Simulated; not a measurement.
**Gradients around a point defect in MgS with Ca replacing Mg**

Defect: Ca replacing Mg, neutral cell, 54 atoms; a supercell of MgS (rock salt type, Fm-3m) built from a Materials Project structure (computed, not necessarily an observed phase), with all atoms left at the host's positions.

Space group Fm-3m (No. 225); a = 15.6264 Å.

```csv
site,Wyckoff,site symmetry,x,y,z
Ca,4a,m-3m,0.0000,0.0000,0.0000
Mg2,48h,m.m2,0.1667,0.1667,0.0000
Mg5,32f,.3m,0.3333,0.1667,0.1667
Mg15,24e,4m.m,0.5000,0.5000,0.3333
S28,32f,.3m,0.1667,0.1667,0.1667
S30,24e,4m.m,0.5000,0.5000,0.1667
S32,48i,m.m2,0.5000,0.3333,0.3333
S41,4b,m-3m,0.5000,0.5000,0.5000
```

One atom of each set is listed; the run and its k-mesh use a cell of 54 atoms with edges of 11.05, 11.05, 11.05 Å.

Method: Kohn–Sham DFT, PBE, plane waves and PAW, scalar-relativistic, 420 eV cutoff, Γ-centred 2×2×2 k-points, Fermi–Dirac smearing 0.01 eV.

V_zz is the principal component of the electric field gradient with the largest magnitude, η = (V_xx − V_yy)/V_zz and C_Q = eQV_zz/h.

Moments used: Q(43Ca) = -40.80 mb; Q(33S) = -69.40 mb; Q(25Mg) = 199.4 mb.

Task: List the sites by distance from the defect with their parameters.

Result: The run is not spin-polarised.

```tsv
site	atoms alike	distance (Å)	to the next image (Å)	V_zz (10²¹ V/m²)	η	C_Q (MHz)
Ca	1	0.00	11.05	0.00	–	0
S30	6	2.60	9.39	-2.81	0.00	4.72
Mg2	12	3.68	7.37	-0.015	0.79	-0.072
S28	8	4.51	7.81	0.010	0.00	-0.017
Mg15	6	5.21	8.24	-0.10	0.00	-0.498
S32	12	5.82	5.82	0.026	0.53	-0.044
Mg5	8	6.38	6.38	<0.005	–	≈0
S41	1	7.81	7.81	0.00	–	0
```

In the pure host every site is cubic and has no gradient, so all of these come from the defect and its images; values under about 0.05 can also be numerical noise.

The impurity has 6 S at 2.60 Å.

The defect repeats with the cell of 54 atoms, so it feels its images. S32, Mg5 and S41 lie about as near to a second image as to the first, so V_zz and η there (zeros too) aren't those beside a lone defect. The neighbours have not yet relaxed around the defect (largest force 1.1 eV/Å), and relaxing can change the values around it severalfold.

Hardware: 1 thread of Arm Neoverse V1 (aarch64; 8 cores open to the job, memory cap 3.0 GiB, no GPU), a shared host with a load of 0.4 a core. Wall time 87 s, CPU time 87 s, peak memory 1.7 GiB.
